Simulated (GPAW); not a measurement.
# AlRh (Pm-3m) in GPAW: optical spectrum with RPBE

Aim: the optical spectrum of AlRh with RPBE.

All numbers are computed with GPAW 26.7.0; they aren't measurements. Logs are shortened: lines on timing, memory, paths and dates and some standing lists are left out, and cuts for length are marked. The log counts tension as positive stress, the text compression.

### Step 1. Starting point

Symmetry: Pm-3m, No. 221, cubic system. Conventional cell: a = 2.977 Å, b = 2.977 Å, c = 2.977 Å, α = 90.00°, β = 90.00°, γ = 90.00°. Rh (site symmetry m-3m) is surrounded by 8 Al at 2.58 Å. Al (site symmetry m-3m) has 8 Rh at 2.58 Å as nearest neighbours.

The cell comes from a database or a generator and needn't be the stable form of this composition.

### Step 2. Optical spectrum, RPBE

run.py

```python
from ase import Atoms
from ase.dft.bandgap import bandgap
from ase.io import write
from gpaw import GPAW, PW
from gpaw.response.df import DielectricFunction

atoms = Atoms(['Rh', 'Al'],
              cell=[[2.97732247, 0.0, 0.0],
                    [0.0, 2.97732247, 0.0],
                    [0.0, 0.0, 2.97732247]],
              scaled_positions=[[0.5, 0.5, 0.5],
                                [0.0, 0.0, 0.0]],
              pbc=True)

calc = GPAW(mode=PW(500),
            xc='RPBE',
            kpts={'size': (7, 7, 7), 'gamma': True},
            occupations={'name': 'fermi-dirac', 'width': 0.05},
            nbands=19,
            convergence={'density': 1e-06},
            maxiter=150,
            txt='gpaw.txt')
atoms.calc = calc
energy = atoms.get_potential_energy()
calc.write('gs.gpw')
write('result.traj', atoms)
print(f'Energy: {energy:.6f} eV')
print('Fermi level:', round(calc.get_fermi_level(), 4), 'eV')
print(f'Gap: {bandgap(calc)[0]:.4f} eV, direct: {bandgap(calc, direct=True)[0]:.4f} eV')

dense = calc.fixed_density(kpts={'size': (22, 22, 22), 'gamma': True},
                           nbands=35, convergence={'bands': 29, 'eigenstates': 1e-7},
                           update_fermi_level=True, txt='dense.txt')
dense.write('dense.gpw', mode='all')

df = DielectricFunction('dense.gpw', frequencies={'type': 'nonlinear', 'domega0': 0.05, 'omega2': 10},
                        eta=0.1, ecut=50, nbands=29, rate='eta', txt='df.txt')
for direction in ['x']:
    df.get_dielectric_function(xc='RPA', direction=direction, filename=f'df_{direction}.csv')
```

Potentials or basis: the program's PAW data sets (release 1.2.1) made for this functional, pw.

On the command line:

```
$ OMP_NUM_THREADS=1 python run.py
```

gpaw.txt:

```text
__  _  _
 | _ |_)|_||  |
 |__||  | ||/\| - 26.7.0

Input parameters:
  mode=PW(ecut=500.0),
  convergence={'density': 1e-06},
  kpts=MonkhorstPack(size=(7, 7, 7), gamma=True),
  maxiter=150,
  nbands=19,
  occupations=Occupations(name='fermi-dirac', width=0.05),
  xc=XC(name='RPBE')

Diagonalizing LCAO Hamiltonian
Converting LCAO to pw mode
   .------.
  /|      |
 * |      |
 | |  Rh  |
 | .------.
 |/      /
 Al-----*

Atoms  # Å, Bohr magnetons
|   | symbol |        x |        y |        z |    initial magnetic moments |
|---|--------|----------|----------|----------|-----------------------------|
| 0 |     Rh | 1.488661 | 1.488661 | 1.488661 | ( 0.0000,  0.0000,  0.0000) |
| 1 |     Al | 0.000000 | 0.000000 | 0.000000 | ( 0.0000,  0.0000,  0.0000) |

Unit cell  # Å
| periodic |        x |        y |        z |  lengths |    angles |
|----------|----------|----------|----------|----------|-----------|
|      yes | 2.977322 | 0.000000 | 0.000000 | 2.977322 | 90.000000 |
|      yes | 0.000000 | 2.977322 | 0.000000 | 2.977322 | 90.000000 |
|      yes | 0.000000 | 0.000000 | 2.977322 | 2.977322 | 90.000000 |

Number of symmetries: 48
Symmetry operations  # r_c * U_cc + t_c -> r_c
|    | kind |            matrix            |
|----|------|------------------------------|
|  0 |  E   |  1, 0, 0,  0, 1, 0,  0, 0, 1 |
|  1 |  σ   |  1, 0, 0,  0, 1, 0,  0, 0,-1 |
|  2 |  σ   |  1, 0, 0,  0, 0, 1,  0, 1, 0 |
|  3 |  C4  |  1, 0, 0,  0, 0, 1,  0,-1, 0 |
|  4 |  C4  |  1, 0, 0,  0, 0,-1,  0, 1, 0 |
|  5 |  σ   |  1, 0, 0,  0, 0,-1,  0,-1, 0 |
|  6 |  σ   |  1, 0, 0,  0,-1, 0,  0, 0, 1 |
|  7 |  C2  |  1, 0, 0,  0,-1, 0,  0, 0,-1 |
|  8 |  σ   |  0, 1, 0,  1, 0, 0,  0, 0, 1 |
|  9 |  C2  |  0, 1, 0,  1, 0, 0,  0, 0,-1 |
| 10 |  C3  |  0, 1, 0,  0, 0, 1,  1, 0, 0 |
| 11 |  S6  |  0, 1, 0,  0, 0, 1, -1, 0, 0 |
| 12 |  S6  |  0, 1, 0,  0, 0,-1,  1, 0, 0 |
| 13 |  C3  |  0, 1, 0,  0, 0,-1, -1, 0, 0 |
| 14 |  C4  |  0, 1, 0, -1, 0, 0,  0, 0, 1 |
| 15 |  S4  |  0, 1, 0, -1, 0, 0,  0, 0,-1 |
| 16 |  C3  |  0, 0, 1,  1, 0, 0,  0, 1, 0 |
| 17 |  S6  |  0, 0, 1,  1, 0, 0,  0,-1, 0 |
| 18 |  σ   |  0, 0, 1,  0, 1, 0,  1, 0, 0 |
| 19 |  C4  |  0, 0, 1,  0, 1, 0, -1, 0, 0 |
| 20 |  C2  |  0, 0, 1,  0,-1, 0,  1, 0, 0 |
| 21 |  S4  |  0, 0, 1,  0,-1, 0, -1, 0, 0 |
| 22 |  S6  |  0, 0, 1, -1, 0, 0,  0, 1, 0 |
| 23 |  C3  |  0, 0, 1, -1, 0, 0,  0,-1, 0 |
| 24 |  S6  |  0, 0,-1,  1, 0, 0,  0, 1, 0 |
| 25 |  C3  |  0, 0,-1,  1, 0, 0,  0,-1, 0 |
| 26 |  C4  |  0, 0,-1,  0, 1, 0,  1, 0, 0 |
| 27 |  σ   |  0, 0,-1,  0, 1, 0, -1, 0, 0 |
| 28 |  S4  |  0, 0,-1,  0,-1, 0,  1, 0, 0 |
| 29 |  C2  |  0, 0,-1,  0,-1, 0, -1, 0, 0 |
| 30 |  C3  |  0, 0,-1, -1, 0, 0,  0, 1, 0 |
| 31 |  S6  |  0, 0,-1, -1, 0, 0,  0,-1, 0 |
| 32 |  C4  |  0,-1, 0,  1, 0, 0,  0, 0, 1 |
| 33 |  S4  |  0,-1, 0,  1, 0, 0,  0, 0,-1 |
| 34 |  S6  |  0,-1, 0,  0, 0, 1,  1, 0, 0 |
| 35 |  C3  |  0,-1, 0,  0, 0, 1, -1, 0, 0 |
| 36 |  C3  |  0,-1, 0,  0, 0,-1,  1, 0, 0 |
| 37 |  S6  |  0,-1, 0,  0, 0,-1, -1, 0, 0 |
| 38 |  σ   |  0,-1, 0, -1, 0, 0,  0, 0, 1 |
| 39 |  C2  |  0,-1, 0, -1, 0, 0,  0, 0,-1 |
| 40 |  σ   | -1, 0, 0,  0, 1, 0,  0, 0, 1 |
| 41 |  C2  | -1, 0, 0,  0, 1, 0,  0, 0,-1 |
| 42 |  C2  | -1, 0, 0,  0, 0, 1,  0, 1, 0 |
| 43 |  S4  | -1, 0, 0,  0, 0, 1,  0,-1, 0 |
| 44 |  S4  | -1, 0, 0,  0, 0,-1,  0, 1, 0 |
| 45 |  C2  | -1, 0, 0,  0, 0,-1,  0,-1, 0 |
| 46 |  C2  | -1, 0, 0,  0,-1, 0,  0, 0, 1 |
| 47 |  i   | -1, 0, 0,  0,-1, 0,  0, 0,-1 |

BZ-sampling:
  Number of BZ points: 343
  Number of IBZ points: 20

  Monkhorst-Pack size: [7, 7, 7]
  Monkhorst-Pack shift: [0, 0, 0]

K-points  # in reciprocal-cell coordinates
|     |                                coordinates |     weight |
|-----|--------------------------------------------|------------|
|   0 | (  0.00000000,   0.00000000,   0.00000000) | 0.00291545 |
|   1 | (  0.14285714,   0.00000000,   0.00000000) | 0.01749271 |
|   2 | (  0.14285714,   0.14285714,   0.00000000) | 0.03498542 |
|   3 | (  0.14285714,   0.14285714,   0.14285714) | 0.02332362 |
|   4 | (  0.28571429,   0.00000000,   0.00000000) | 0.01749271 |
|   5 | (  0.28571429,   0.14285714,   0.00000000) | 0.06997085 |
|   6 | (  0.28571429,   0.14285714,   0.14285714) | 0.06997085 |
|   7 | (  0.28571429,   0.28571429,   0.00000000) | 0.03498542 |
|   8 | (  0.28571429,   0.28571429,   0.14285714) | 0.06997085 |
|   9 | (  0.28571429,   0.28571429,   0.28571429) | 0.02332362 |
| ... |                                            |            |
|  19 | (  0.42857143,   0.42857143,   0.42857143) | 0.02332362 |

Plane wave coefficients: 691
Cutoff: 500.0 eV

Spin-components: 1 (collinear spins)
Bands:           19
Projectors:      11
Spin-degeneracy: 2
Datatype:        complex128

Parallelization:
  kpt:    1
  domain: 1
  band:   1

Density:
  Valence electrons: 18.0
  Components: 1
  Grid points: [16 16 16]
  Charge: 0.0  # |e|

Potential:
  Grid points: [16 16 16]

species:
  Rh:
    name:    Rhodium
    Z:       45.0
    valence: 15
    core:    30
    charge:  0.0  # [|e|]
    compensation charges:
      type: gauss
      rc: 0.38  # [Å]
      lmax: 2
    cutoffs:
      filter: 2.48  # [Å]
      core: 2.35  # [Å]
    projectors
    | kind |    occ | energy [eV] | rcut [Å] |
    |------|--------|-------------|----------|
    |   5s |  1.000 |      -4.181 |    1.270 |
    |   4p |  6.000 |     -50.375 |    1.381 |
    |   5p |  0.000 |      -0.858 |    1.381 |
    |   4d |  8.000 |      -5.883 |    1.244 |
    |    s |        |      23.030 |    1.270 |
    |    d |        |      21.328 |    1.244 |

    Using partial waves for Rh as LCAO basis

  Al:
    name:    Aluminium
    Z:       13.0
    valence: 3
    core:    10
    charge:  0.0  # [|e|]
    compensation charges:
      type: gauss
      rc: 0.34  # [Å]
      lmax: 2
    cutoffs:
      filter: 1.91  # [Å]
      core: 2.36  # [Å]
    projectors
    | kind |    occ | energy [eV] | rcut [Å] |
    |------|--------|-------------|----------|
    |   3s |  2.000 |      -7.732 |    1.085 |
    |   3p |  1.000 |      -2.717 |    1.085 |
    |    s |        |      19.479 |    1.085 |
    |    p |        |      24.495 |    1.085 |
    |    d |        |       0.000 |    1.085 |

    Using partial waves for Al as LCAO basis

Reference energy: -136749.394872  # eV

eigensolver:
  PPCG
  Converge bands: occupied
  niter=2

density mixing:
  MSR1-Mixer
  Pratt-step length: 0.05
  Maximum mixing coefficient: 0.75
  Old densities: 10
  SVD Regularization: 0.005
  Good broyden scale: 1.0
  Trust region scale: 1.0
  Backstep threshold: 4.0
  History deletion threshold: 6.0
  Fourier metric: weight=20.0, sigma=0.015

occupation numbers:
  Fermi-Dirac:
    width: 0.0500  # eV

poisson solver:
  ecut: 4000.0  # eV

xc functional:
  name: RPBE with 2 nearest neighbor stencil

convergence criteria:
- Maximum integral of absolute [dens]ity change: 1e-06 electrons / valence electron
- Maximum [total energy] change in last 3 cyles: 0.0005 eV / valence electron
- Maximum integral of absolute [eigenst]ate change: 4e-08 eV^2 / valence electron
maximum number of iterations: 150

SCF iterations
|iter     | |      energy | eigst |  dens |
|---------|-|-------------|-------|-------|
|iter:   1| |  -12.808578 | +0.43 |       |
|iter:   2| |  -12.595356 | -2.44 | -1.03 |
|iter:   3| |  -12.195866 | -1.88 | -1.10 |
|iter:   4| |  -12.192254 | -3.10 | -1.69 |
|iter:   5| |  -12.193396c| -2.85 | -1.87 |
|iter:   6| |  -12.193706c| -4.76 | -2.84 |
|iter:   7| |  -12.193810c| -4.95 | -3.20 |
|iter:   8| |  -12.193811c| -7.18 | -4.12 |
|iter:   9| |  -12.193811c| -7.60c| -4.43 |
|iter:  10| |  -12.193811c| -8.40c| -5.96 |
|iter:  11| |  -12.193811c| -9.39c| -6.37c|

Converged in 11 steps
Energy contributions relative to reference atoms: (reference = -136749.394872)

Energy contributions:
  Kinetic:           6.610606
  Coulomb:          -5.981621
  Zero:             -0.010539
  External:          0.000000
  Xc:              -12.810301
  Entropy:          -0.003912
  Spinorbit:         0.000000
  ----------------------------
  Free energy:     -12.195767
  Extrapolated:    -12.193811

dipole moment: (-5.068208, -5.068208, -5.068208)  # |e|*Ang

Fermi level: 11.157
Eigenvalues  # (at kpt = [0.000, 0.000, 0.000])
| band index |      eig [eV] | occ [0-2] |
|------------|---------------|-----------|
|          0 |       -35.553 |     2.000 |
|          1 |       -35.553 |     2.000 |
|          2 |       -35.553 |     2.000 |
|          3 |         0.367 |     2.000 |
|          4 |         6.251 |     2.000 |
|          5 |         6.251 |     2.000 |
[... 9 lines left out ...]
|         15 |        30.831 |     0.000 |
|         16 |        31.382 |     0.000 |
|        ... |               |           |
|         18 |        31.920 |     0.000 |

No gap
No difference between direct/indirect transitions
# Writing to gs.gpw (mode='')
```

Wall time 2.3 min (1 thread of Arm Neoverse V1, shared host); peak memory 0.47 GiB.

What came out:

- Free energy: -12.1958 eV
- Band gap on the k mesh: none (metal or under the smearing width)

Dielectric function (mean over the directions given):
```
energy (eV)  real part  imaginary part
       0.41     -91.21           86.39
       1.04     -10.32           23.35
       1.66       0.01           18.37
       2.30       0.74           12.64
       2.91      -0.75           12.43
       3.56       0.91            9.23
       4.16      -0.94            7.20
       4.79       0.81            4.59
       5.53       3.35            4.43
       6.15       2.17            9.03
       6.79       1.77            6.56
       7.38       0.89            6.69
       8.07       0.55            6.87
       8.71      -0.99            7.00
       9.27      -1.18            5.84
      10.06      -2.95            5.11
      10.67      -2.39            3.70
      11.31      -2.54            3.12
      11.96      -2.09            2.21
      12.53      -1.94            1.91
      13.24      -1.69            1.41
      13.85      -1.27            1.13
      14.61      -0.98            1.14
      15.26      -0.91            0.93
      15.94      -0.72            0.79
      16.64      -0.53            0.67
      17.36      -0.47            0.61
      18.12      -0.31            0.48
      18.90      -0.16            0.44
      19.87      -0.01            0.49
```

Caveat: the intraband term hangs on this k mesh; the long-wavelength limit can be off by several per cent where d states take part; independent-particle spectra lack excitons.
